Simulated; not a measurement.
# ZrCu under changes of volume

One of the cells (17.206 Å³/atom); the others are scaled copies at fixed shape and fractional positions:

```
Zr Cu
1.0
     3.25266    0.00000    0.00000
     0.00000    3.25266    0.00000
     0.00000    0.00000    3.25266
Zr Cu
1 1
Direct
  0.50000 0.50000 0.50000
  0.00000 0.00000 0.00000
```

The cell comes from a database or a generator and needn't be the stable form of this composition.

```yaml
Program: an electronic-structure code
Functional: PBE
Potentials_or_basis: all-electron LAPW, scalar-relativistic
Cutoff: 244 eV (chosen from the basis error)
Basis_error_allowed: 0.0005 eV/atom
k_mesh: 8 × 8 × 8
Occupations: fermi-dirac, width 0.05 eV
Spin: no spin polarisation
```

```tsv
volume (Å³/atom)	energy over the lowest point (meV/atom)	pressure (GPa)
16.174	42.22	11.0
16.518	22.31	7.8
16.862	9.05	4.8
17.206	1.81	2.1
17.550	0.00	-0.3
17.895	?	?
18.239	10.66	-4.4
```

Q: What does the run at 17.895 Å³/atom give?

A: Energy over the lowest point 3.11 meV/atom; pressure -2.5 GPa.

Worked out: A Birch-Murnaghan fit of order 3 (a polynomial in V^(-2/3)) to the other rows has its minimum at 17.50 Å³/atom with B0 = V·E''(V) = 118 GPa and B' = 4.1. It gives 3.11 meV/atom at 17.895 Å³/atom, against the run's 3.11, and -dE/dV = -2.5 GPa, against -2.5.

Energies are extrapolated to zero smearing.

The runs don't all hold the same shells in valence.

Time and hardware: 7 timed runs behind this (PBE single point; inputs of 2 atoms) took 22 to 27 s of wall time each (median 23 s), on one thread of Intel Xeon at 2.5 GHz (Skylake/Cascade Lake). Launch command: `dft run input.yaml --threads 1 --pin off --max-ram 3072MiB --backend cpu --events-out ev --progress --plain --runs-dir out`. The hosts were shared, so the times are rough. The program was a development build.
